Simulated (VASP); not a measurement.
SmO:

```xyz
2
Lattice="0.0000 2.5160 2.5160 2.5160 0.0000 2.5160 2.5160 2.5160 0.0000" Properties=species:S:1:pos:R:3 pbc="T T T"
Sm    0.0000    0.0000    0.0000
O     2.5160    2.5160    2.5160
```

```yaml
Program: VASP 6.6.1
Task: single point
Functional: PBE
Potentials_or_basis: VASP PAW PBE potentials, release 64 (Sm, O)
Cutoff: 900 eV
k_mesh: 13 × 13 × 13
Occupations: gaussian, width 0.02 eV
Spin: collinear spin, ferromagnetic start
Starting_moments: "[5.0, 0.0] μB"
```

On this cell: pressure 0.2 GPa; largest force zero by symmetry; net moment 5.87 μB per cell; site moments Sm +5.50; O -0.10 μB; band gap on the k mesh none (metal or under the smearing width).

The same run follows on a disturbed copy (grid = ENCUT=900 k=13x13x13 ISMEAR=0 SIGMA=0.02 PREC=Accurate EDIFF=1e-08 LREAL=False ADDGRID=False LASPH=True; atoms moved at random, drawn with an rms of 0.1 Å):

```
CELL_PARAMETERS angstrom
0.00000 2.51600 2.51600
2.51600 0.00000 2.51600
2.51600 2.51600 0.00000
ATOMIC_POSITIONS crystal
Sm 0.00362 0.98212 0.01423
O 0.50957 0.48010 0.51011
```

Q: What does the disturbed cell give?

A: The energy (extrapolated to zero smearing) moves by +0.4 meV/atom; pressure 0.3 GPa; largest force 0.075 eV/Å; net moment 5.87 μB per cell; site moments Sm +5.50; O -0.10 μB; band gap on the k mesh none (metal or under the smearing width).

Forces on the atoms (eV/Å):
```
Sm  -0.061  0.018  0.039
O    0.061 -0.018 -0.039
```

Caveats: the magnetic or orbital state may not be the lowest; spin-orbit coupling is left out, which moves the levels of the heavy elements; without U or exact exchange the f levels are misplaced, which can close gaps and shift moments and volumes.

Timing: of two timed runs behind this (PBE single point; inputs of 2 atoms), the shorter took 3.1 min of wall time and the longer 60 min, on one MPI rank of Intel Xeon 6975P-C (Granite Rapids). Launch command: `mpirun -np 1 vasp_std > vasp.out`. The hosts were shared with other jobs.
